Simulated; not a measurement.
**MgO$_{2}$: what symmetry allows forces and stress to be**

```
CELL_PARAMETERS angstrom
1.63952 0.94658 3.51725
-1.63952 0.94658 3.51725
0.00000 -1.89315 3.51725
ATOMIC_POSITIONS crystal
Mg 0.00000 0.00000 0.00000
O 0.41126 0.41126 0.41126
O 0.58874 0.58874 0.58874
```

Theory: DFT PBE, scalar-relativistic, plane waves, PAW.

Settings: cutoff 420 eV, Γ-centred mesh 12×12×12 on the computed 3-atom cell, Gaussian smearing of 0.02 eV; no spin polarisation.

This distorted cell has space group R-3m, with 12 operations.

Q: Without a calculation: in which directions can each atom feel a force?

A: A force must be left unchanged by every operation that keeps its atom in place, so it lies in the space that those operations leave fixed. Atoms that the group maps onto each other feel forces of one size.
```json
{"atom": "Mg1", "site symmetry": "-3m", "operations at the site": "12", "equivalent to atom": "1", "allowed force (Cartesian)": "none"}
{"atom": "O2", "site symmetry": "3m", "operations at the site": "6", "equivalent to atom": "2", "allowed force (Cartesian)": "along (0.00, 0.00, 1.00)"}
{"atom": "O3", "site symmetry": "3m", "operations at the site": "6", "equivalent to atom": "2", "allowed force (Cartesian)": "along (0.00, 0.00, 1.00)"}
```

That leaves 1 independent force component of 9. A relaxation in this cell that keeps the symmetry moves the atoms in these directions alone.

Q: And the stress tensor?

A: It must be invariant under the point group, which leaves 2 independent components: yz, xz, xy vanish; xx = yy.

Q: Do the computed values obey this?

A: Yes. Forces (eV/Å):
```
Mg1  0.000  0.000  0.000
O2   0.000  0.000  3.424
O3   0.000  0.000 -3.424
```

Stress (GPa, compression positive, xx yy zz yz xz xy): 4.35 4.35 -15.10 0.00 0.00 0.00. The program imposes the same operations on density, forces and stress, so this confirms the analysis and is no independent test of the calculation.

Time and hardware: the PBE single point behind this (3 atoms in its input) took 10 s of wall time on one thread (processor not recorded). Launch command: `dft run input.yaml --threads 1 --pin off --max-ram 1331MiB --backend cpu --events-out ev --progress --plain --runs-dir out`. The program was a development build.
